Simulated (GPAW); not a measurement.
# Cu: relaxation of cell and atoms with PBEsol

Cu:

```
Cu
1.0
    -1.44279    1.44279    1.37608
     1.44279   -1.44279    1.37608
     1.44279    1.44279   -1.37608
Cu
1
Direct
  0.00000 0.00000 0.00000
```

This isn't the form of Cu at room conditions, which is fcc.

```json
{
 "Program": "GPAW 26.7.0",
 "Task": "relaxation of cell and atoms",
 "Functional": "PBEsol",
 "Potentials or basis": "PAW data sets generated in the run's folder for this functional",
 "Cutoff": "600 eV",
 "Basis": "pw",
 "k mesh": "13 × 13 × 13",
 "Occupations": "fermi-dirac, width 0.05 eV",
 "Spin": "no spin polarisation",
 "Maxiter": "150",
 "Optimizer": "BFGS",
 "Fmax": "0.02 eV/Å",
 "Max steps": "60",
 "Convergence": "density=1e-05 forces=0.0001"
}
```

- Relaxed volume: 11.50 Å³/atom
- Relaxed cell: a = 2.464 Å, b = 2.464 Å, c = 2.464 Å, α = 108.22°, β = 108.22°, γ = 112.01°
- Space group after relaxing (to 0.05 Å): I4/mmm (No. 139)
- Energy gained by relaxing: 0.1 meV/atom
- Ionic steps: 3
- Pressure after relaxing: 0.0 GPa
- Band gap on the k mesh: none (metal or under the smearing width)

The path:
```tsv
step	energy change (eV)	largest force (eV/Å)	pressure (GPa)	volume (Å³)
1	0.0000	0.0000	0.65	11.46
2	-0.0001	0.0000	0.33	11.48
3	-0.0001	0.0000	0.00	11.50
```

Final structure:
```cif
data_structure
_symmetry_space_group_name_H-M 'P 1'
_symmetry_Int_Tables_number 1
_cell_length_a 2.4644
_cell_length_b 2.4644
_cell_length_c 2.4644
_cell_angle_alpha 108.216
_cell_angle_beta 108.216
_cell_angle_gamma 112.012
_cell_volume 11.50
loop_
_atom_site_label
_atom_site_type_symbol
_atom_site_fract_x
_atom_site_fract_y
_atom_site_fract_z
_atom_site_occupancy
Cu1 Cu 0.00000 0.00000 0.00000 1
```

Levels at points of the mesh, in eV from the Fermi level:
| k point | band 2 | band 3 | band 4 | band 5 | band 6 | band 7 | band 8 | band 9 | band 10 |
| --- | --- | --- | --- | --- | --- | --- | --- | --- | --- |
| (0.00, 0.00, 0.00) | -3.24 | -3.04 | -3.04 | -2.18 | -1.97 | 25.35 | 25.35 | 26.63 | 28.87 |

Wall time 67 s on 1 thread of Intel(R) Xeon(R) Platinum 8259CL CPU @ 2.50GHz (Skylake/Cascade Lake), with other jobs on the host, peak memory 0.17 GiB.

Caveat: with this Cu data set, volumes or pressures lay over 1.5 % or 2 GPa off other programs in two to four cells of ten; the real-space grid changes only in steps as the cell moves.
